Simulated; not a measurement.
## Cu: from pressures at one cell to lattice constants

```
CELL_PARAMETERS angstrom
0.00000 1.80750 1.80750
1.80750 0.00000 1.80750
1.80750 1.80750 0.00000
ATOMIC_POSITIONS crystal
Cu 0.00000 0.00000 0.00000
```

The cell is COD entry 5000216, as deposited and not checked against the literature; nothing was relaxed.

All-electron LAPW, scalar-relativistic.

The runs use a Γ-centred 19×19×19 k mesh, Fermi–Dirac smearing of 0.08 eV, basis error target 0.25 meV/atom, no spin polarisation.

With PBE, a Birch–Murnaghan fit over five volumes gives V0 = 11.95 Å³/atom, B0 = 141.0 GPa and B0′ = 5.04. At the listed cell (11.81 Å³/atom) the functionals give these pressures:

| functional | P (GPa) |
| --- | --- |
| PBE | 1.69 |
| LDA | -12.62 |
| PBEsol | -6.54 |
| r²SCAN | -4.92 |

(1) Taking the stiffness at this cell, B = B0 + B0′P = 149.5 GPa, to hold for all functionals, estimate each one's zero-pressure volume for this shape.

(2) A second LDA run at V/V(cell) = 1.04 gives -16.91 GPa. Use both LDA points to improve its estimate.

(3) A second PBEsol run at V/V(cell) = 0.96 gives -0.43 GPa. Use both PBEsol points to improve its estimate.

Results:

(1) Murnaghan's form from the cell, V0 = V (1 − B0′P/B)^(−1/B0′), gives LDA 11.01, PBEsol 11.35, r²SCAN 11.46 Å³/atom, against 11.95 for PBE; in length, LDA -2.7 %, PBEsol -1.7 %, r²SCAN -1.4 % from PBE. Each functional's own stiffness differs, by 20 to 30 % at times, and the shifts of volume are uncertain by as much.

(2) The mean modulus over that step is −ΔP/Δln V = 109 GPa. A Murnaghan curve with the same B0′ through both points has B0 = 184 GPa and V0 = 10.86 Å³/atom, which replaces the first estimate of 11.01.

(3) The mean modulus over that step is −ΔP/Δln V = 150 GPa. A Murnaghan curve with the same B0′ through both points has B0 = 168 GPa and V0 = 11.31 Å³/atom, which replaces the first estimate of 11.35.

Timing: 17 timed runs behind this took 20 to 33 s of wall time each (median 22 s), on one thread of Arm Neoverse V2 or Intel Xeon Platinum 8259CL (Skylake/Cascade Lake), where recorded. Launch command of the longest: `dft run input.yaml --threads 1 --pin off --max-ram 2048MiB --backend cpu --events-out ev --progress --plain --runs-dir out`. Some hosts were shared with other jobs. The program was a development build.
